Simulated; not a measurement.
## AlIr: equation of state with LDA

The system is AlIr.

```
Ir Al
1.0
     2.99455    0.00000    0.00000
     0.00000    2.99455    0.00000
     0.00000    0.00000    2.99455
Ir Al
1 1
Direct
  0.50000 0.50000 0.50000
  0.00000 0.00000 0.00000
```

The cell comes from a database or a generator and needn't be the stable form of this composition.

* Program: an electronic-structure code
* Task: equation of state
* Functional: LDA
* Potentials or basis: built-in PAW
* Cutoff: 420 eV
* Density cutoff: 1680 eV
* k mesh: 9 × 9 × 9
* Occupations: fermi-dirac, width 0.05 eV
* Spin: no spin polarisation

```yaml
Equilibrium_volume: 13.08 Å³/atom
Bulk_modulus: 259 GPa
Pressure_derivative_of_the_bulk_modulus: 4.6
```

Energy against volume, from the lowest point:
```tsv
volume (Å³/atom)	energy (meV/atom)
12.621	13.51
12.890	1.92
13.158	0.00
13.427	6.71
13.695	21.09
13.964	42.33
14.232	69.67
```

All runs of the series together: 3.9 s on 2 threads of Arm Neoverse V2 (shared host).

Spin-orbit coupling is left out, which matters for the levels of Ir.
